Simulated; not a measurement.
**SrIF: input, output and frames of a trajectory**

The calculation used DFT PBEsol, scalar-relativistic, plane waves, PAW. The runs took a 420 eV cutoff, a shifted (0.5, 0.0, 0.5 steps) 2×1×2 mesh and Fermi–Dirac smearing (0.16 eV). The mesh is coarse. No spin polarisation.

18 atoms, starting at 1.06 times the perfect crystal's volume (space group P4/nmm, the cell as given, not relaxed at this level); Langevin thermostat at 1800 K (friction 0.02 fs⁻¹), fixed cell; 33 steps of 2 fs. The run is short and not equilibrated.

The run converged.

Time: 2.5 min on 4 threads of Arm Neoverse V1 (shared host), peak memory 1.1 GiB.

Command:
```bash
dft run input.yaml --threads 4 --pin off --max-ram 5120MiB --backend cpu --events-out ev --progress --plain --runs-dir out
```

Input:
```yaml
crystal:
  lattice:
    - [-4.3599750975, -4.3599750975, 0.0]
    - [0.0, 0.0, 9.154899457]
    - [-4.3599750975, 8.7199501949, 0.0]
  atoms:
    - { symbol: Sr, position: [0.3333333333, 0.14782338, 0.1666666667] }
    - { symbol: Sr, position: [0.0, 0.14782338, 0.5] }
    - { symbol: Sr, position: [0.6666666667, 0.14782338, 0.8333333333] }
    - { symbol: Sr, position: [0.5, 0.85217662, 0.5] }
    - { symbol: Sr, position: [0.1666666667, 0.85217662, 0.8333333333] }
    - { symbol: Sr, position: [0.8333333333, 0.85217662, 0.1666666667] }
    - { symbol: I, position: [0.3333333333, 0.67335529, 0.1666666667] }
    - { symbol: I, position: [0.0, 0.67335529, 0.5] }
    - { symbol: I, position: [0.6666666667, 0.67335529, 0.8333333333] }
    - { symbol: I, position: [0.5, 0.32664471, 0.5] }
    - { symbol: I, position: [0.1666666667, 0.32664471, 0.8333333333] }
    - { symbol: I, position: [0.8333333333, 0.32664471, 0.1666666667] }
    - { symbol: F, position: [0.1666666667, 0.0, 0.3333333333] }
    - { symbol: F, position: [0.8333333333, 0.0, 0.6666666667] }
    - { symbol: F, position: [0.5, 0.0, 0.0] }
    - { symbol: F, position: [0.6666666667, 0.0, 0.3333333333] }
    - { symbol: F, position: [0.3333333333, 0.0, 0.6666666667] }
    - { symbol: F, position: [0.0, 0.0, 0.0] }
basis:
  ecutwfc: 420
kpoints:
  mp_grid: { grid: [2, 1, 2], shift: [0.5, 0.0, 0.5] }
hamiltonian:
  xc: pbesol
scf:
  occupations: { method: fermi_dirac, width: 0.1551 }
  lower_state_search: "off"
  convergence: { dr2_threshold: 1.0e-07 }
output:
  forces: true
  stress: true
md:
  timestep: 2.0
  n_steps: 33
  ensemble: nvt_langevin
  temperature: 1800.0
  initial_velocities: maxwell_boltzmann
  seed: 84916
  friction: 0.02
```

Output (its end):
```
...
SCF converged after 7 iterations
Free energy (F): -70382.061943 eV
Harris-Foulkes:  -70382.061943 eV  (|F-HF|=2.35e-8)
Internal energy: -70382.061925 eV  (E = F + TS)
E sigma→0 (E₀):  -70382.061934 eV
Entropy (-TS):   -0.000018 eV (-0.001 meV/atom)
Fermi energy:    7.091491 eV
--- Per-component energies (eV) ---
  E_band       = -3133.239076
  E_kinetic    = 3840.807679
  E_local      = -20888.705425  (includes V_loc(G=0)·N_el)
  E_nonlocal   = 1131.845669
  E_hartree    = 9142.893866
  E_xc         = -2266.846901
  E_vxc        = -2350.817333  (∫ρ·V_xc dr)
  E_paw        = -45450.929110  (= ΣΔE_a)
  E_vpaw       = -3152.168392  (= ΣTr[D̂ρ^β])
  E_aug_tail   = 0.012150  (compensation charges beyond the density's cutoff)
  E_ewald      = -15894.673447
  E_core_change = 3.533593  (= ΣΔE_core)
  E_smearing   = -0.000018  (= −TS)
  E_closure    = -0.000000  (closes the sum)
  Σ components = -70382.061943   (vs F -70382.061943, Δ=0.00e0)
--- Forces (eV/Å), atoms counted from 1 ---
  atom   1  Sr    -0.58798505    -0.01506868    -0.32429046
  atom   2  Sr     0.01982553    -1.17233086     0.69430867
  atom   3  Sr     2.83236899     0.14416927     1.84014676
  atom   4  Sr     0.37581961     0.87663160     1.00995076
  atom   5  Sr    -1.29882389     0.35571748    -0.49662073
  atom   6  Sr    -0.23904351     0.33452615     0.45294731
  atom   7  I      0.50193372    -0.95891510    -0.22473084
  atom   8  I     -0.10818805     0.28088415     0.20677485
  atom   9  I      0.37511533    -0.61866663     0.07592923
  atom  10  I     -0.01194999    -0.10582016     0.05293975
  atom  11  I     -0.23205570    -0.05573643    -0.55201609
  atom  12  I      0.52621061     0.29392263    -0.21916135
  atom  13  F      0.33681324     0.00173709    -0.07759577
  atom  14  F      0.34772418    -0.46980860    -0.46736177
  atom  15  F     -0.18302738     0.50243368     0.28421089
  atom  16  F     -0.14621839     0.31443201    -0.10602004
  atom  17  F      0.16163549     0.29827772    -0.28867976
  atom  18  F     -2.67010370    -0.00641934    -1.86071749
  max |Σ_I F_I| component: 5.10e-5 eV/Å
--- Stress (GPa, compression-positive) ---
       -0.999630      -0.263244       0.737526
       -0.263244      -2.228987       0.073157
        0.737526       0.073157      -0.631530
  P = ⅓ Tr σ = -1.2867 GPa (-12.867 kbar)
--- MD trajectory: 33 steps, t = 0.0 → 66.0 fs ---
  final state: T = 1246.3 K   F+E_penalty+E_count = -70382.06194292 eV   E_kin = 2.899671 eV
```

Frames along the run (Å, eV/Å; dE is the potential energy from the first frame):

```xyz
18
Lattice="-4.360 -4.360 0.000 0.000 0.000 9.155 -4.360 8.720 0.000" Properties=species:S:1:pos:R:3:forces:R:3 pbc="T T T" time_fs=0.00 dE_eV=0.0000 T_K=1700
Sr   -2.180    0.000    1.353    0.000    0.000   -0.275
Sr   -2.180    4.360    1.353    0.000    0.000   -0.275
Sr   -6.540    4.360    1.353    0.000    0.000   -0.275
Sr   -4.360    2.180    7.802    0.000    0.000    0.275
Sr   -4.360    6.540    7.802    0.000    0.000    0.275
Sr   -4.360   -2.180    7.802    0.000    0.000    0.275
I    -2.180    0.000    6.165    0.000    0.000    0.209
I    -2.180    4.360    6.165    0.000    0.000    0.209
I    -6.540    4.360    6.165    0.000    0.000    0.209
I    -4.360    2.180    2.990    0.000    0.000   -0.209
I    -4.360    6.540    2.990    0.000    0.000   -0.209
I    -4.360   -2.180    2.990    0.000    0.000   -0.209
F    -2.180    2.180    0.000    0.000    0.000    0.000
F    -6.540    2.180    0.000    0.000    0.000    0.000
F    -2.180   -2.180    0.000    0.000    0.000    0.000
F    -4.360    0.000    0.000    0.000    0.000    0.000
F    -4.360    4.360    0.000    0.000    0.000    0.000
F     0.000    0.000    0.000    0.000    0.000    0.000
18
Lattice="-4.360 -4.360 0.000 0.000 0.000 9.155 -4.360 8.720 0.000" Properties=species:S:1:pos:R:3:forces:R:3 pbc="T T T" time_fs=6.00 dE_eV=0.0735 T_K=1547
Sr   -2.137   -0.043    1.374   -0.209    0.248   -0.382
Sr   -2.186    4.372    1.312    0.130   -0.228   -0.264
Sr   -6.574    4.349    1.356    0.120    0.032   -0.266
Sr   -4.387    2.197    7.778    0.250   -0.216    0.241
Sr   -4.339    6.521    7.812   -0.110    0.034    0.071
Sr   -4.336   -2.185    7.821   -0.152    0.102    0.167
I    -2.235    0.011    6.179    0.132   -0.045    0.139
I    -2.165    4.330    6.176   -0.053    0.065    0.176
I    -6.532    4.383    6.150   -0.022   -0.038    0.213
I    -4.369    2.176    2.961   -0.022    0.032   -0.193
I    -4.347    6.567    3.030    0.003   -0.073   -0.339
I    -4.365   -2.166    3.012    0.037   -0.035   -0.266
F    -2.163    2.148   -0.010    0.021    0.115    0.073
F    -6.539    2.174   -0.052   -0.143    0.030    0.145
F    -2.147   -2.200   -0.030    0.055   -0.058    0.161
F    -4.307    0.000   -0.017   -0.141   -0.042    0.092
F    -4.339    4.267   -0.032   -0.080    0.329    0.123
F    -0.030    0.053   -0.016    0.185   -0.253    0.108
18
Lattice="-4.360 -4.360 0.000 0.000 0.000 9.155 -4.360 8.720 0.000" Properties=species:S:1:pos:R:3:forces:R:3 pbc="T T T" time_fs=12.00 dE_eV=0.3184 T_K=1682
Sr   -2.105   -0.080    1.392   -0.365    0.466   -0.545
Sr   -2.189    4.388    1.287    0.239   -0.512   -0.272
Sr   -6.611    4.343    1.364    0.181    0.108   -0.288
Sr   -4.418    2.207    7.759    0.510   -0.482    0.109
Sr   -4.303    6.501    7.829   -0.317    0.076   -0.147
Sr   -4.315   -2.183    7.817   -0.277    0.219    0.046
I    -2.284    0.027    6.193    0.257   -0.073    0.019
I    -2.160    4.301    6.186   -0.105    0.146    0.141
I    -6.526    4.404    6.147   -0.019   -0.098    0.180
I    -4.375    2.162    2.927   -0.048    0.075   -0.176
I    -4.346    6.588    3.065    0.019   -0.137   -0.451
I    -4.382   -2.158    3.038    0.084   -0.060   -0.308
F    -2.123    2.126   -0.014   -0.030    0.238    0.152
F    -6.536    2.156   -0.075   -0.254    0.061    0.252
F    -2.147   -2.213   -0.072    0.244   -0.107    0.361
F    -4.229   -0.017   -0.060   -0.322    0.010    0.255
F    -4.328    4.183   -0.078   -0.095    0.704    0.343
F    -0.037    0.124   -0.054    0.298   -0.634    0.329
18
Lattice="-4.360 -4.360 0.000 0.000 0.000 9.155 -4.360 8.720 0.000" Properties=species:S:1:pos:R:3:forces:R:3 pbc="T T T" time_fs=18.00 dE_eV=0.7284 T_K=1740
Sr   -2.085   -0.111    1.412   -0.456    0.641   -0.709
Sr   -2.181    4.418    1.269    0.272   -0.901   -0.173
Sr   -6.643    4.344    1.374    0.213    0.210   -0.284
Sr   -4.459    2.198    7.750    0.762   -0.639   -0.026
Sr   -4.257    6.464    7.853   -0.637    0.124   -0.408
Sr   -4.291   -2.191    7.807   -0.387    0.457   -0.165
I    -2.318    0.055    6.215    0.335   -0.090   -0.128
I    -2.156    4.273    6.188   -0.164    0.217    0.145
I    -6.530    4.422    6.145    0.026   -0.184    0.165
I    -4.376    2.148    2.906   -0.083    0.113   -0.184
I    -4.338    6.614    3.108    0.018   -0.187   -0.539
I    -4.416   -2.160    3.071    0.169   -0.068   -0.353
F    -2.078    2.119    0.006   -0.127    0.344    0.195
F    -6.559    2.126   -0.063   -0.174    0.171    0.277
F    -2.125   -2.232   -0.107    0.365   -0.149    0.551
F    -4.147   -0.060   -0.112   -0.471    0.170    0.454
F    -4.324    4.127   -0.100   -0.102    0.934    0.478
F    -0.059    0.207   -0.109    0.443   -1.161    0.704
18
Lattice="-4.360 -4.360 0.000 0.000 0.000 9.155 -4.360 8.720 0.000" Properties=species:S:1:pos:R:3:forces:R:3 pbc="T T T" time_fs=24.00 dE_eV=1.1797 T_K=1611
Sr   -2.087   -0.133    1.433   -0.439    0.729   -0.825
Sr   -2.186    4.441    1.251    0.296   -1.351    0.058
Sr   -6.668    4.342    1.389    0.202    0.330   -0.280
Sr   -4.509    2.165    7.750    0.981   -0.608   -0.152
Sr   -4.207    6.435    7.887   -1.076    0.164   -0.674
Sr   -4.270   -2.190    7.795   -0.466    0.474   -0.317
I    -2.335    0.091    6.237    0.359   -0.102   -0.253
I    -2.152    4.243    6.190   -0.222    0.288    0.176
I    -6.541    4.447    6.138    0.091   -0.302    0.171
I    -4.371    2.139    2.895   -0.119    0.124   -0.209
I    -4.324    6.635    3.143   -0.006   -0.233   -0.596
I    -4.455   -2.174    3.100    0.248   -0.053   -0.375
F    -2.022    2.110    0.029   -0.273    0.438    0.238
F    -6.582    2.086   -0.028   -0.002    0.359    0.217
F    -2.126   -2.267   -0.132    0.513   -0.149    0.700
F    -4.087   -0.116   -0.150   -0.566    0.417    0.636
F    -4.336    4.091   -0.119   -0.071    1.001    0.541
F    -0.080    0.245   -0.142    0.550   -1.526    0.945
18
Lattice="-4.360 -4.360 0.000 0.000 0.000 9.155 -4.360 8.720 0.000" Properties=species:S:1:pos:R:3:forces:R:3 pbc="T T T" time_fs=30.00 dE_eV=1.6725 T_K=1787
Sr   -2.091   -0.139    1.448   -0.438    0.764   -0.903
Sr   -2.194    4.468    1.232    0.284   -1.894    0.395
Sr   -6.701    4.342    1.416    0.234    0.457   -0.274
Sr   -4.549    2.123    7.749    1.174   -0.406   -0.125
Sr   -4.149    6.416    7.921   -1.779    0.174   -1.055
Sr   -4.242   -2.209    7.767   -0.556    0.461   -0.272
I    -2.348    0.130    6.250    0.381   -0.111   -0.371
I    -2.138    4.226    6.210   -0.291    0.309    0.179
I    -6.560    4.487    6.125    0.186   -0.456    0.172
I    -4.376    2.137    2.892   -0.157    0.116   -0.234
I    -4.308    6.650    3.172   -0.050   -0.272   -0.611
I    -4.503   -2.196    3.118    0.332   -0.004   -0.367
F    -2.000    2.081    0.071   -0.329    0.546    0.200
F    -6.632    2.047    0.000    0.483    0.677    0.237
F    -2.119   -2.312   -0.147    0.556   -0.130    0.781
F    -4.032   -0.155   -0.205   -0.662    0.557    0.801
F    -4.349    4.075   -0.113   -0.058    0.892    0.454
F    -0.115    0.261   -0.138    0.690   -1.680    0.993
18
Lattice="-4.360 -4.360 0.000 0.000 0.000 9.155 -4.360 8.720 0.000" Properties=species:S:1:pos:R:3:forces:R:3 pbc="T T T" time_fs=36.00 dE_eV=2.0409 T_K=1454
Sr   -2.097   -0.132    1.451   -0.408    0.726   -0.909
Sr   -2.201    4.483    1.218    0.254   -2.227    0.632
Sr   -6.728    4.343    1.450    0.303    0.538   -0.294
Sr   -4.576    2.087    7.749    1.286   -0.126    0.016
Sr   -4.100    6.391    7.942   -2.555    0.164   -1.500
Sr   -4.223   -2.235    7.744   -0.562    0.462   -0.185
I    -2.357    0.172    6.253    0.366   -0.148   -0.393
I    -2.121    4.217    6.230   -0.357    0.311    0.184
I    -6.581    4.528    6.106    0.283   -0.604    0.133
I    -4.393    2.142    2.891   -0.150    0.078   -0.249
I    -4.284    6.649    3.198   -0.137   -0.278   -0.595
I    -4.555   -2.223    3.130    0.386    0.072   -0.347
F    -2.016    2.051    0.091   -0.386    0.587    0.167
F    -6.692    2.048    0.037    1.129    0.854    0.419
F    -2.090   -2.393   -0.149    0.441    0.052    0.769
F    -4.042   -0.189   -0.237   -0.645    0.631    0.897
F    -4.388    4.096   -0.085    0.038    0.636    0.290
F    -0.130    0.281   -0.106    0.714   -1.728    0.967
18
Lattice="-4.360 -4.360 0.000 0.000 0.000 9.155 -4.360 8.720 0.000" Properties=species:S:1:pos:R:3:forces:R:3 pbc="T T T" time_fs=42.00 dE_eV=2.1539 T_K=1337
Sr   -2.108   -0.110    1.445   -0.353    0.615   -0.855
Sr   -2.206    4.502    1.214    0.194   -2.196    0.667
Sr   -6.753    4.347    1.461    0.408    0.530   -0.281
Sr   -4.580    2.051    7.731    1.249    0.177    0.234
Sr   -4.072    6.367    7.952   -3.039    0.131   -1.769
Sr   -4.211   -2.271    7.727   -0.547    0.482    0.048
I    -2.361    0.211    6.269    0.366   -0.241   -0.396
I    -2.115    4.216    6.235   -0.366    0.274    0.198
I    -6.599    4.565    6.091    0.374   -0.713    0.050
I    -4.403    2.144    2.885   -0.140    0.041   -0.235
I    -4.267    6.647    3.214   -0.201   -0.280   -0.562
I    -4.616   -2.251    3.132    0.439    0.167   -0.304
F    -2.042    2.022    0.107   -0.351    0.542    0.088
F    -6.726    2.094    0.053    1.591    0.728    0.692
F    -2.037   -2.470   -0.137    0.202    0.283    0.653
F    -4.070   -0.217   -0.234   -0.614    0.599    0.843
F    -4.420    4.133   -0.053    0.199    0.368    0.128
F    -0.092    0.259   -0.061    0.589   -1.505    0.799
18
Lattice="-4.360 -4.360 0.000 0.000 0.000 9.155 -4.360 8.720 0.000" Properties=species:S:1:pos:R:3:forces:R:3 pbc="T T T" time_fs=48.00 dE_eV=1.9735 T_K=1588
Sr   -2.121   -0.083    1.437   -0.286    0.385   -0.726
Sr   -2.194    4.499    1.206    0.127   -1.969    0.634
Sr   -6.772    4.343    1.476    0.545    0.474   -0.178
Sr   -4.569    2.020    7.720    1.103    0.433    0.457
Sr   -4.058    6.339    7.963   -2.820    0.168   -1.489
Sr   -4.204   -2.294    7.726   -0.499    0.357    0.353
I    -2.368    0.262    6.277    0.379   -0.391   -0.350
I    -2.110    4.219    6.243   -0.347    0.234    0.208
I    -6.609    4.592    6.091    0.429   -0.750   -0.011
I    -4.408    2.145    2.869   -0.122    0.013   -0.168
I    -4.267    6.634    3.236   -0.221   -0.264   -0.530
I    -4.667   -2.275    3.127    0.478    0.252   -0.238
F    -2.087    1.989    0.133   -0.222    0.490   -0.063
F    -6.708    2.159    0.091    1.376    0.439    0.503
F    -2.001   -2.507   -0.105    0.015    0.454    0.491
F    -4.118   -0.240   -0.187   -0.579    0.535    0.661
F    -4.425    4.180   -0.028    0.355    0.170    0.022
F    -0.020    0.184   -0.002    0.290   -1.031    0.426
18
Lattice="-4.360 -4.360 0.000 0.000 0.000 9.155 -4.360 8.720 0.000" Properties=species:S:1:pos:R:3:forces:R:3 pbc="T T T" time_fs=54.00 dE_eV=1.7677 T_K=1573
Sr   -2.108   -0.057    1.431   -0.382    0.144   -0.600
Sr   -2.190    4.481    1.203    0.093   -1.675    0.597
Sr   -6.802    4.347    1.483    0.967    0.350    0.167
Sr   -4.553    2.001    7.711    0.899    0.614    0.721
Sr   -4.064    6.313    7.972   -2.283    0.271   -1.014
Sr   -4.211   -2.307    7.729   -0.399    0.316    0.617
I    -2.372    0.315    6.273    0.394   -0.584   -0.277
I    -2.116    4.221    6.251   -0.282    0.213    0.207
I    -6.617    4.613    6.091    0.432   -0.730   -0.010
I    -4.416    2.148    2.855   -0.090   -0.017   -0.077
I    -4.272    6.610    3.261   -0.230   -0.218   -0.489
I    -4.706   -2.298    3.122    0.509    0.322   -0.177
F    -2.174    1.994    0.129   -0.018    0.352   -0.164
F    -6.681    2.212    0.139    0.948    0.092    0.083
F    -1.972   -2.496   -0.073   -0.172    0.529    0.343
F    -4.178   -0.264   -0.092   -0.490    0.422    0.335
F    -4.420    4.228    0.005    0.420    0.036   -0.075
F     0.071    0.066    0.083   -0.318   -0.439   -0.186
18
Lattice="-4.360 -4.360 0.000 0.000 0.000 9.155 -4.360 8.720 0.000" Properties=species:S:1:pos:R:3:forces:R:3 pbc="T T T" time_fs=60.00 dE_eV=1.7900 T_K=1372
Sr   -2.091   -0.042    1.418   -0.525    0.035   -0.497
Sr   -2.182    4.460    1.194    0.073   -1.435    0.607
Sr   -6.820    4.361    1.478    1.807    0.204    0.921
Sr   -4.526    1.993    7.705    0.673    0.728    0.919
Sr   -4.089    6.294    7.989   -1.734    0.304   -0.669
Sr   -4.217   -2.305    7.739   -0.339    0.374    0.637
I    -2.365    0.365    6.263    0.440   -0.793   -0.248
I    -2.137    4.216    6.266   -0.197    0.255    0.193
I    -6.633    4.634    6.085    0.420   -0.688    0.041
I    -4.427    2.152    2.852   -0.044   -0.061   -0.005
I    -4.281    6.584    3.282   -0.233   -0.138   -0.497
I    -4.745   -2.306    3.119    0.537    0.344   -0.169
F    -2.273    2.014    0.086    0.162    0.158   -0.129
F    -6.653    2.241    0.173    0.604   -0.157   -0.271
F    -1.968   -2.454   -0.046   -0.216    0.521    0.250
F    -4.238   -0.281   -0.019   -0.345    0.337    0.109
F    -4.384    4.227    0.033    0.293    0.126   -0.192
F     0.171   -0.021    0.168   -1.376   -0.113   -0.999
18
Lattice="-4.360 -4.360 0.000 0.000 0.000 9.155 -4.360 8.720 0.000" Properties=species:S:1:pos:R:3:forces:R:3 pbc="T T T" time_fs=66.00 dE_eV=2.0094 T_K=1246
Sr   -2.088   -0.032    1.390   -0.588   -0.015   -0.324
Sr   -2.177    4.438    1.181    0.020   -1.172    0.694
Sr   -6.818    4.378    1.472    2.832    0.144    1.840
Sr   -4.492    1.979    7.713    0.376    0.877    1.010
Sr   -4.114    6.265    8.012   -1.299    0.356   -0.497
Sr   -4.224   -2.294    7.768   -0.239    0.335    0.453
I    -2.360    0.401    6.252    0.502   -0.959   -0.225
I    -2.161    4.217    6.277   -0.108    0.281    0.207
I    -6.644    4.636    6.093    0.375   -0.619    0.076
I    -4.437    2.149    2.854   -0.012   -0.106    0.053
I    -4.297    6.558    3.290   -0.232   -0.056   -0.552
I    -4.772   -2.303    3.121    0.526    0.294   -0.219
F    -2.386    2.024    0.052    0.337    0.002   -0.078
F    -6.616    2.278    0.189    0.348   -0.470   -0.467
F    -1.986   -2.406   -0.063   -0.183    0.502    0.284
F    -4.306   -0.323    0.067   -0.146    0.314   -0.106
F    -4.359    4.203    0.063    0.162    0.298   -0.289
F     0.275   -0.065    0.207   -2.670   -0.006   -1.861
```